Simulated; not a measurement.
Runs of the program on HgSe. Symmetry: F-43m, No. 216, cubic system. The conventional cell has a = 6.078 Å, b = 6.078 Å, c = 6.078 Å, α = 90.00°, β = 90.00°, γ = 90.00°. Hg (site symmetry -43m) is surrounded by 4 Se at 2.63 Å. Se (site symmetry -43m) has 4 Hg at 2.63 Å as nearest neighbours.

```csv
task,level,spin,cell,k mesh,cutoff (eV),smearing,points for each segment of the path,q mesh,gap on the mesh (eV),pressure (GPa),relaxed volume (Å³/atom)
relaxation of cell and atoms,PBEsol,off,relaxed,8 × 8 × 8,420,fermi-dirac 0.05 eV,-,-,none,0.0,(b)
relaxation of cell and atoms,RPBE,off,relaxed,8 × 8 × 8,420,fermi-dirac 0.05 eV,-,-,-,0.0,(a)
band structure,r2SCAN,"SOC, no magnetisation",as given,6 × 6 × 6,500,fermi-dirac 0.05 eV,14,-,none,2.4,-
relaxation of cell and atoms,BLYP,off,relaxed,8 × 8 × 8,420,fermi-dirac 0.05 eV,-,-,-,0.0,33.04
relaxation of cell and atoms,revPBE,off,relaxed,8 × 8 × 8,420,fermi-dirac 0.05 eV,-,-,-,0.0,(d)
relaxation of cell and atoms,LDA,off,relaxed,8 × 8 × 8,420,fermi-dirac 0.05 eV,-,-,-,0.0,27.87
band structure,revPBE,off,as given,8 × 8 × 8,420,fermi-dirac 0.05 eV,14,-,none,6.2,-
band structure,LDA,"SOC, no magnetisation",as given,6 × 6 × 6,420,fermi-dirac 0.05 eV,14,-,none,-1.0,-
band structure,RPBE,off,as given,8 × 8 × 8,420,fermi-dirac 0.05 eV,14,-,none,6.7,-
single point,PBEsol,off,as given,8 × 8 × 8,420,gaussian 0.1 eV,-,-,none,1.5,-
band structure,r2SCAN,off,as given,8 × 8 × 8,500,fermi-dirac 0.05 eV,14,-,none,(c),-
phonons,PBEsol,off,as given,6 × 6 × 6,420,fermi-dirac 0.05 eV,8,2 × 2 × 2,none,-,-
```

Alike in all rows: potentials or basis built-in PAW.

**Question.** Estimate the missing entries.

**Answer.** (a) 32.09; (b) 28.86; (c) 2.9; (d) 31.68.

Caveats: the PAW data sets come from PBE, with cores solved anew for the run's functional, which leaves a small shift of forces and pressure; the plane-wave basis is chosen anew once the cell has moved, so the energies of steps on either side of that aren't comparable (some runs); spin-orbit coupling is left out, which moves the levels of the heavy elements (some runs); the volume moved by +14 % from the deposited cell, more than functionals usually miss (some runs); the volume moved by over 15 % (some runs); the volume moved by +18 % from the deposited cell, more than functionals usually miss (some runs); the volume moved by +13 % from the deposited cell, more than functionals usually miss (some runs).

A k mesh can miss the band edges, and rows without SOC leave out spin-orbit coupling on Hg, Se.

A gap of «none» marks a metal or a gap under the smearing width.

Runs at the PBE level aren't shown here.

Run times: 12 timed runs behind this took 3.3 to 97 s of wall time each (median 23 s), on 2 threads of Intel Xeon at 2.5 GHz (Skylake/Cascade Lake). For example: PBEsol single point (2 atoms), 3.3 s; revPBE band structure (2 atoms), 15 s; BLYP cell relaxation (2 atoms), 19 s; PBEsol cell relaxation (2 atoms), 26 s; LDA band structure with spin-orbit coupling (2 atoms), 46 s; PBEsol phonon run, 97 s. Launch command: `dft run input.yaml --threads 2 --pin off --max-ram 5632MiB --backend cpu --events-out ev --progress --plain --runs-dir out`. Each time covers all that its run computed. The hosts were shared with other jobs. The program was a development build.
